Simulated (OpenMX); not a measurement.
The system is BeSe.

```
Se Be
1.0
     0.00000    2.53500    2.53500
     2.53500    0.00000    2.53500
     2.53500    2.53500    0.00000
Se Be
1 1
Direct
  0.74713 0.76402 0.73614
  0.00080 0.99373 0.99861
```

The cell isn't the ideal one: atoms moved at random, drawn with an rms of 0.05 Å.

Base run:

* Program: OpenMX 3.8.5
* Functional: PBE
* Potentials or basis: OpenMX 2013 PBE set, Se7.0-s3p2d1, Be7.0-s2p1, grid cutoff 300 Ry
* k mesh: 9 × 9 × 9
* Occupations: fermi-dirac, width 0.05 eV
* Spin: no spin polarisation

Its results: band gap on the k mesh 2.69 eV, indirect (least direct gap 4.59 eV); pressure 6.8 GPa; largest force 0.599 eV/Å.

The run is repeated on the same cell with these changes: potentials or basis from OpenMX 2013 PBE set, Se7.0-s3p2d1, Be7.0-s2p1, grid cutoff 300 Ry to OpenMX 2013 PBE set, Se7.0-s3p2d2f1, Be7.0-s3p2d1, grid cutoff 300 Ry. What comes out?

Band gap on the k mesh 2.37 eV, indirect (least direct gap 4.52 eV); pressure 5.0 GPa; largest force 0.500 eV/Å.

Caveats: an odd mesh through Γ misses points on the zone boundary, where band edges often lie; the basis of atomic orbitals isn't converged, which shifts pressures, moduli and gaps.

Run times: of two timed runs behind this (PBE single point; inputs of 2 atoms), the shorter took 31 s of wall time and the longer 91 s, on one thread of Arm Neoverse V1. Launch command: `openmx BeSe.dat -nt 1 > BeSe.std`. The hosts were shared, so the times are rough.
